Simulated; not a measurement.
Two inputs for ZnCr₂Se₄

This input was run with an electronic-structure code:

```yaml
crystal:
  lattice:
    - [0.0, 5.22, 5.22]
    - [5.22, 0.0, 5.22]
    - [5.22, 5.22, 0.0]
  atoms:
    - { symbol: Zn, position: [0.5, 0.5, 0.5] }
    - { symbol: Zn, position: [0.75, 0.75, 0.75] }
    - { symbol: Cr, position: [0.125, 0.125, 0.125], spin: 3.0 }
    - { symbol: Cr, position: [0.625, 0.125, 0.125], spin: 3.0 }
    - { symbol: Cr, position: [0.125, 0.125, 0.625], spin: 3.0 }
    - { symbol: Cr, position: [0.125, 0.625, 0.125], spin: 3.0 }
    - { symbol: Se, position: [0.8849, 0.8849, 0.8849] }
    - { symbol: Se, position: [0.9047, 0.3651, 0.3651] }
    - { symbol: Se, position: [0.8849, 0.8849, 0.3453] }
    - { symbol: Se, position: [0.3651, 0.9047, 0.3651] }
    - { symbol: Se, position: [0.3453, 0.8849, 0.8849] }
    - { symbol: Se, position: [0.3651, 0.3651, 0.3651] }
    - { symbol: Se, position: [0.8849, 0.3453, 0.8849] }
    - { symbol: Se, position: [0.3651, 0.3651, 0.9047] }
magnetization:
  spin_polarized: true
kpoints:
  mp_grid: { grid: [8, 8, 8] }
scf:
  occupations: { method: fermi_dirac, width: 0.05 }
  eigensolver: { kind: davidson }
hamiltonian:
  xc: r2scan
  pseudopotentials: { kind: paw }
output:
  forces: true
  stress: true
  populations: true
  efg:
    quadrupole_moments_barn: { Zn: 0.122, Cr: -0.15 }
    contact_densities: true
  write_density: true
  write_potential: true
  elf: true
  volumetric_format: npy
basis:
  ecutwfc: "550 eV"
  precision: f64
```

It converged. Of its output the block on the nuclei alone is shown, without the SCF iterations, energies, forces and stress (one atom of each set):

```
--- PAW observables at the nuclei: V_zz in 10²¹ V/m², potentials from the cell's mean, atoms counted from 1 ---
  atom   1  Zn V_zz =    +0.000000   η = 0.0000   by run symmetry: forbidden   C_q = +0.0000 MHz
            electrostatic potential = -3944.460821 V   contact ρ = 166451.485560 e/Å³   contact ρ_s (e/Å³): all electrons +1.360184, valence +1.328363
  atom   3  Cr V_zz =    -0.913973   η = 0.0000   by run symmetry: allowed   C_q = +3.3150 MHz
            electrostatic potential = -2857.724784 V   contact ρ = 76239.359982 e/Å³   contact ρ_s (e/Å³): all electrons +0.015119, valence +6.051506
  atom   7  Se V_zz =    +7.199998   η = 0.0000   by run symmetry: allowed
            electrostatic potential = -4712.091940 V   contact ρ = 262649.966303 e/Å³   contact ρ_s (e/Å³): all electrons -0.757201, valence -0.439996
```

Q: Can these gradients be trusted, and how do they compare with a run on standard settings?

A: As results of these settings, within the limits told below. Against the standard input the change is `basis.ecutwfc`: not typed → 550 eV; `scf.eigensolver.kind`: not typed → davidson; `basis.precision`: not typed → f64; `hamiltonian.xc`: pbe → r2scan. A site carries the number of its first atom; V_zz in 10²¹ V/m².

```tsv
site	V_zz standard	η standard	V_zz here	η here
Cr	-1.08	0.00	-0.91	0.00
Se	7.53	0.00	7.20	0.00
```

The largest change of V_zz is on Se, from 7.53 to 7.20. In per cent, |V_zz| changes by -4 on Se (all sites that start above 2). Sites without a gradient aren't listed. The changed run opens a gap. SCF iterations: 14 and 19. New warnings: stability check not made.

On the reference run: The run finds no gap above 0.1 eV (a metal, or nearly one), so the gradients can move by 10 % or more with the k-mesh. Semilocal functionals can leave a metal where correlation in the d or f shell opens a gap in the real compound, and that would change the values at and beside Cr. All moments are parallel here, as the start or the cell imposes; many such compounds order antiparallel, where fields and spin densities carried over to other atoms largely cancel. The magnetic order is the one that the run reached from its start moments, not necessarily the measured one.

Of two timed runs behind this (inputs of 14 atoms), the shorter took 76 s of wall time and the longer 4.2 min, on 4 threads of AMD EPYC 7R43 (Zen 3). Launch command: `dft run input.yaml --threads 4 --pin off --max-ram 10240MiB --backend cpu --events-out ev --progress --plain --runs-dir out`. The hosts were shared, and the program was a development build.
